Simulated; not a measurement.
# Al2O3 (R-3): relaxation of cell and atoms with PBE

Aim: the relaxation of cell and atoms of Al2O3 with PBE.

Everything below comes from runs of the program. Logs are shortened: lines on timing, memory, paths and dates and some standing lists are left out, and cuts for length are marked.

## Step 1: The crystal as given

The structure is trigonal, space group R-3 (No. 148). Conventional cell: a = 4.798 Å, b = 4.798 Å, c = 13.388 Å, α = 90.00°, β = 90.00°, γ = 120.00°. Al (site symmetry 3) is surrounded by 6 O at 1.83 to 2.00 Å. Around Al (site symmetry -3) lie 6 O at 1.92 Å. Al (site symmetry -3) has 6 O at 1.91 Å as nearest neighbours. O (site symmetry 1) is surrounded by 4 Al at 1.83 to 2.00 Å.

Measurements of this composition are mostly on another form, of space group No. 167.

## Step 2: Relaxation of cell and atoms, PBE, target pressure 10 GPa, at which the enthalpy is minimised

The input, input.yaml:

```yaml
crystal:
  lattice:
    - [2.3988000139, 1.3849478338, 4.4627087]
    - [-2.3988000139, 1.3849478338, 4.4627087]
    - [0.0, -2.7698956675, 4.4627087]
  atoms:
    - { symbol: Al, position: [0.69319815, 0.69319815, 0.69319815] }
    - { symbol: Al, position: [0.30680185, 0.30680185, 0.30680185] }
    - { symbol: Al, position: [0.5, 0.5, 0.5] }
    - { symbol: Al, position: [0.0, 0.0, 0.0] }
    - { symbol: O, position: [0.10797252, 0.39603771, 0.72036147] }
    - { symbol: O, position: [0.27963853, 0.89202748, 0.60396229] }
    - { symbol: O, position: [0.60396229, 0.27963853, 0.89202748] }
    - { symbol: O, position: [0.39603771, 0.72036147, 0.10797252] }
    - { symbol: O, position: [0.72036147, 0.10797252, 0.39603771] }
    - { symbol: O, position: [0.89202748, 0.60396229, 0.27963853] }
hamiltonian:
  xc: pbe
  pseudopotentials: { kind: paw }
kpoints:
  mp_grid: { grid: [5, 5, 5] }
scf:
  occupations: { method: fermi_dirac, width: 0.05 }
output:
  forces: true
  stress: true
  eigenvalues: true
relax:
  f_tol: 0.01
  max_steps: 40
  cell: { stress_tol: 0.05, p_target: 10.0 }
```

Potentials or basis: built-in PAW.

Launch:

```bash
$ dft run input.yaml --threads 4 --pin off --max-ram 11264MiB --backend cpu --events-out ev --progress --plain --runs-dir out
```

What it wrote:

```text
Warning: RAYON_NUM_THREADS=4 ignored (pool sized by the plan → 4); use --threads N
Engine: dft, aarch64-unknown-linux-gnu
Pseudopotentials: kind: paw
Pseudopotential: Al, paw, valence charge 3, recommended cutoff 420 eV (normal), Al.paw
Pseudopotential: O, paw, valence charge 6, recommended cutoff 420 eV (normal), O.paw
Functional definition: PBE
  parameter kappa = 0.804
  parameter beta = 0.06672455060314922
  exchange = pbe_x(kappa = kappa, mu = beta*pi^2/3)
  correlation = pbe_c(beta = beta)
Crystal: 10 atoms, lattice volume = 88.956 Å³
Basis set: ecut = 420 eV, 1725 PW (Γ), exchange–correlation on 72×72×72 points (8 copies of the dense FFT grid, shifted against one another)
Bands: 34, of which v1, the nominal top of the filled ones, is band 24 counted from 1 (23 counted from 0)
Symmetry: 6 space group operations
Space group: R-3 (ITA 148), of the structure as read, at distance tolerance 4.5e-5 Å
k-points: 23 of 125
Non-local potential: Al, projectors of the file, l = 0: 2, l = 1: 2, l = 2: 1
Non-local potential: O, projectors of the file, l = 0: 2, l = 1: 2, l = 2: 1
PAW form: soft (Blöchl's): semilocal exchange-correlation on the pseudo side does not see the compensation charge
PAW one-centre angular grid: Al, 110 points (default); XC on 64 Gauss nodes
PAW one-centre angular grid: O, 110 points (default); XC on 64 Gauss nodes
Initial density: superposition of atomic densities (neutral atoms: chi_scale 0, normalization atom), corrected by the library's trained network
Initial wavefunctions: pseudopotential atomic-orbital guess
Functional: x = pbe(κ = 0.804, μ = 0.2195149727645171), c = pbe(β = 0.06672455060314922)
SCF iter   1: F=—  HF=-5568.889656 eV  |F-HF|=—  |Δ(HF+E_count)|=         —  Δρ=2.19e-3  dr2=2.41e-3  ethr=1.77e-3  ⟨swp⟩=7.4  Hψ=4206  notcnv=0  defer=12
preconditioner: auto → Resta (q_TF=auto, 2.462 Å⁻¹)  ε∞=3.5  [insulator: Δε(μ)=6.064 eV  Ē_g=17.410 eV  σ=0.050 eV  W_gap=1.00  n_scr=20 (ndim 8)  ℏωp=27.3 eV  f_vac=0.004  D(μ)=0.00/eV (n_scr^D=0)  ε∞_Penn≈3.5]
SCF iter   2: F=—  HF=-5568.890547 eV  |F-HF|=—  |Δ(HF+E_count)|=   8.90e-4  Δρ=1.16e-3  dr2=6.60e-4  ethr=5.02e-6  ⟨swp⟩=2.0  Hψ=1502  notcnv=0  defer=47
SCF iter   3: F=—  HF=-5568.891061 eV  |F-HF|=—  |Δ(HF+E_count)|=   5.14e-4  Δρ=2.47e-4  dr2=3.90e-5  ethr=1.38e-6  ⟨swp⟩=2.0  Hψ=1108  notcnv=0  defer=47
SCF iter   4: F=—  HF=-5568.891088 eV  |F-HF|=—  |Δ(HF+E_count)|=   2.70e-5  Δρ=8.10e-5  dr2=4.45e-6  ethr=8.12e-8  ⟨swp⟩=2.0  Hψ=1133  notcnv=0  defer=47
SCF iter   5: F=—  HF=-5568.891090 eV  |F-HF|=—  |Δ(HF+E_count)|=   2.22e-6  Δρ=3.14e-5  dr2=6.46e-7  ethr=9.27e-9  ⟨swp⟩=2.0  Hψ=1120  notcnv=0  defer=47
SCF iter   6: F=-5568.891090 eV  HF=-5568.891090 eV  |F-HF|=4.31e-8  |Δ(HF+E_count)|=   1.56e-8  Δρ=6.20e-6  dr2=2.45e-8  ethr=2.08e-10  ⟨swp⟩=12.2  Hψ=4180  notcnv=0
SCF 1 converged in 6 iterations: F = -5568.891090 eV  dr2 = 2.45e-8
relax step   1: F+E_penalty+E_count = -5568.89109023 eV  Δ(F+E_penalty+E_count) = +0.000e0 eV  max|allowed force component| = 2.306e-1 eV/Å  Δτ_max = 0.0000 Å  P = +8.023 GPa  Ω = 88.956 Å³  (6 SCF iters, dr2 threshold 1.00e-7 eV, accepted)
Crystal: 10 atoms, lattice volume = 88.296 Å³
[... 96 lines left out ...]
  E_aug_tail   = 0.015173  (compensation charges beyond the density's cutoff)
  E_ewald      = -2319.862017
  E_smearing   = -0.000000  (= −TS)
  E_closure    = 0.000000  (closes the sum)
  Σ components = -5568.836777   (vs F -5568.836777, Δ=0.00e0)
--- Forces (eV/Å), atoms counted from 1 ---
  atom   1  Al    -0.00000000    -0.00000000    -0.00061740
  atom   2  Al     0.00000000     0.00000000     0.00061740
  atom   3  Al     0.00000000    -0.00000000     0.00000000
  atom   4  Al     0.00000000    -0.00000000     0.00000000
  atom   5  O      0.00051112     0.00044451     0.00105114
  atom   6  O      0.00064052    -0.00022039    -0.00105114
  atom   7  O     -0.00012940     0.00066490    -0.00105114
  atom   8  O      0.00012940    -0.00066490     0.00105114
  atom   9  O     -0.00064052     0.00022039     0.00105114
  atom  10  O     -0.00051112    -0.00044451    -0.00105114
  max |Σ_I F_I| component: 1.52e-18 eV/Å
--- Stress (GPa, compression-positive) ---
       10.003888       0.000010      -0.000000
       -0.000010      10.003888      -0.000000
       -0.000000      -0.000000       9.992054
  P = ⅓ Tr σ = 9.9999 GPa (99.999 kbar)
--- Band table (eV; the first three rows and the last of 23) ---
  k-point 0: bands = ["-12.0833", "-9.6772", "-9.3518", "-9.3518", "-9.3139", "-9.3139", "0.5087", "1.6922", "2.0352", "2.0352", "2.3217", "2.6484", "2.6484", "4.0728", "4.2815", "5.7475", "5.7475", "6.1645", "6.1645", "6.4053", "6.4053", "7.1470", "7.1470", "7.1757", "13.3420", "16.2374", "18.2288", "19.0283", "19.0283", "19.0559", "19.4019", "19.9406", "19.9406", "20.5088"]
  k-point 1: bands = ["-11.8846", "-9.8171", "-9.5666", "-9.5320", "-9.2475", "-9.1870", "0.6293", "1.3944", "1.8467", "1.9888", "2.4569", "3.1948", "3.2597", "4.5237", "4.8700", "5.2299", "5.4289", "5.9183", "5.9794", "6.1909", "6.2681", "6.7762", "7.0841", "7.1603", "14.1828", "16.8062", "17.5667", "18.3581", "18.5970", "18.8235", "19.5483", "19.7465", "20.2688", "20.6793"]
  k-point 2: bands = ["-11.3483", "-10.4970", "-9.6716", "-9.5096", "-9.2532", "-9.1854", "0.8237", "1.0204", "2.1875", "2.3376", "2.7440", "3.4435", "4.2010", "4.3957", "4.6284", "4.8853", "5.4238", "5.6240", "5.9245", "6.0403", "6.2636", "6.4178", "6.9450", "6.9976", "15.7730", "16.8044", "17.0423", "17.3212", "18.5346", "18.8360", "19.1013", "19.5380", "19.8857", "20.0112"]
  k-point 22: bands = ["-11.4749", "-10.3099", "-9.7465", "-9.6081", "-9.2054", "-9.1347", "1.1274", "1.6490", "2.2891", "2.4729", "3.1737", "3.1907", "3.6297", "4.1575", "4.5662", "4.7086", "5.0947", "5.4236", "5.8224", "5.9563", "6.1007", "6.2618", "6.7669", "6.9792", "15.9942", "16.2872", "17.7917", "18.3447", "18.7181", "19.0869", "19.2323", "19.8184", "20.1358", "20.2393"]
--- Relaxed structure (7 steps of the walk, 7 accepted, 2 SCFs on fresh bases) ---
  F+E_penalty+E_count = -5568.83677702 eV   max|allowed force component| = 1.051e-3 eV/Å   (the final SCF, on the basis selected at the relaxed cell)
  cell:  # Å, volume = 87.7451 Å³
    - [2.392235313662754, 1.3811577023246502, 4.426132723017383]
    - [-2.392235313662754, 1.3811577023246502, 4.426132723017383]
    - [-2.508502674950703e-20, -2.7623154045997103, 4.4261327230328575]
  atoms:
    - { symbol: Al, position: [0.6943620293924514, 0.6943620293924514, 0.6943620293924515] }
    - { symbol: Al, position: [0.3056379706075486, 0.3056379706075486, 0.3056379706075486] }
    - { symbol: Al, position: [0.4999999999999999, 0.4999999999999999, 0.49999999999999983] }
    - { symbol: Al, position: [-4.4806801279346716e-20, -1.5852031697828856e-20, 2.3002031237952713e-20] }
    - { symbol: O, position: [0.10821044972467087, 0.3960638940756782, 0.7235166426994026] }
    - { symbol: O, position: [0.27648335730059714, 0.891789550275329, 0.6039361059243218] }
    - { symbol: O, position: [0.6039361059243216, 0.27648335730059703, 0.8917895502753288] }
    - { symbol: O, position: [0.3960638940756782, 0.7235166426994029, 0.10821044972467114] }
    - { symbol: O, position: [0.7235166426994029, 0.10821044972467098, 0.39606389407567827] }
    - { symbol: O, position: [0.891789550275329, 0.6039361059243217, 0.2764833573005972] }
```

Run time: 11 s. Hardware: 4 threads of Arm Neoverse V1, shared host; peak memory 0.42 GiB.

Results:

```
Free energy                                            : -5568.8368 eV
Relaxed volume                                         : 8.77 Å³/atom
Relaxed cell                                           : a = 5.217 Å, b = 5.217 Å, c = 5.217 Å, α = 54.58°, β = 54.58°, γ = 54.58°
Space group after relaxing (to 0.05 Å)                 : R-3 (No. 148)
Energy change on relaxing (the enthalpy is what falls) : +5.4 meV/atom
Ionic steps                                            : 9
Pressure after relaxing                                : 10.0 GPa
Band gap on the k mesh                                 : 6.17 eV, direct
```

The path:
```csv
step,energy change (eV),largest force (eV/Å),volume (Å³)
1,0.0000,0.2489,88.96
2,0.0216,0.1337,88.30
3,0.0452,0.1129,87.82
4,0.0494,0.0312,87.73
5,0.0450,0.0134,87.80
6,0.0454,0.0005,87.80
7,0.0511,0.0006,87.80
8,0.0540,0.0013,87.75
9,0.0543,0.0013,87.75
```

Final structure:
```xyz
10
Lattice="2.3922 1.3812 4.4261 -2.3922 1.3812 4.4261 0.0000 -2.7623 4.4261" Properties=species:S:1:pos:R:3 pbc="T T T"
Al    0.0000    0.0000    9.2200
Al    0.0000    0.0000    4.0584
Al    0.0000    0.0000    6.6392
Al    0.0000    0.0000    0.0000
O    -0.6886   -1.3021    5.4344
O    -1.4720   -0.0547    7.8440
O     0.7833   -1.2474    7.8440
O    -0.7833    1.2474    5.4344
O     1.4720    0.0547    5.4344
O     0.6886    1.3021    7.8440
```

Levels at points of the mesh, in eV from the valence-band top:
```csv
k point,band 20,band 21,band 22,band 23,band 24,band 25,band 26,band 27,band 28,band 29
"(0.00, 0.00, 0.00)",-0.77,-0.77,-0.03,-0.03,0.00,6.17,9.06,11.05,11.85,11.85
```

Caveat: odd divisions of the mesh miss points on the zone boundary, where band edges often lie, so the gap on the mesh can be too wide; the plane-wave basis is chosen anew once the cell has moved, so the energies of steps on either side of that aren't comparable; the pressure holds a Pulay correction of +0.9 GPa for the finite cutoff.
